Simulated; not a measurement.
The calculation used DFT PBE, scalar-relativistic, plane waves, PAW. Settings: cutoff 420 eV, Γ-centred meshes spaced at most about 0.3 Å⁻¹, and about 0.25 Å⁻¹ or finer for metals (2π included), Gaussian smearing. No spin polarisation.

Each guess is relaxed in cell and atoms at zero pressure, on a coarse mesh first where it starts far from rest and then on a converged one. The steps can't lower the symmetry of the start, but it can rise. Energies are static (0 K, no zero-point motion).

This guess for Na3Sb isn't its lowest structure:

Space group Im-3m (No. 229). a = 6.375 Å, b = 6.375 Å, c = 6.375 Å, α = 90.00°, β = 90.00°, γ = 90.00°
```
atom  site  symmetry       x       y       z
  Na    6b    4/mm.m  0.5000  0.0000  0.0000
  Sb    2a      m-3m  0.0000  0.0000  0.0000
```

Task: Where does the relaxation end?

Result: Im-3m at 32.4 Å³/atom → Im-3m at 30.5 Å³/atom. Conventional cell: a = 6.249 Å. Na is surrounded by 2 Sb at 3.12 Å and 4 Na at 3.12 Å; Sb is surrounded by 6 Na at 3.12 Å.

```
Na Sb
1.0
    -3.12441    3.12441    3.12441
     3.12441   -3.12441    3.12441
     3.12441    3.12441   -3.12441
Na Sb
3 1
Direct
  0.00000 0.50000 0.50000
  0.50000 0.00000 0.50000
  0.50000 0.50000 0.00000
  0.00000 0.00000 0.00000
```

Task: How far does this end lie above the lowest form of Na3Sb relaxed in the same way, and what is that form?

Result: It lies 238 meV/atom above the lowest of the 5 forms computed, a structure that the Crystallography Open Database (COD) lists, of the Na3As type. Space group P6_3/mmc (No. 194), hexagonal, a = 5.369 Å, c = 9.553 Å. Na on a site of symmetry -6m2 has 3 Sb at 3.10 Å and 6 Na at 3.49 Å; Na on a site of symmetry 3m has 1 Sb at 3.18 Å, 1 Na at 3.20 Å, 6 Na at 3.48–3.49 Å and 3 Sb at 3.49 Å; Sb has 5 Na at 3.10–3.18 Å and 6 Na at 3.49 Å. That form has 29.8 Å³/atom and a gap of 0.39 eV on its mesh; the guess's end has none. Counting Na atoms around Sb (those within 1.25 times the shortest such distance or 1.15 times the sum of covalent radii; a plus sign parts nearer from farther groups), the guess's end has Sb 6 and the lowest form has Sb 5+6.

These runs have no spin–orbit coupling, which can matter for Sb. Kohn–Sham gaps at this level usually fall short of measured ones. The missing spin–orbit coupling can work the other way here. Some types were kept out of the candidates beforehand, so the set may lack a known form.
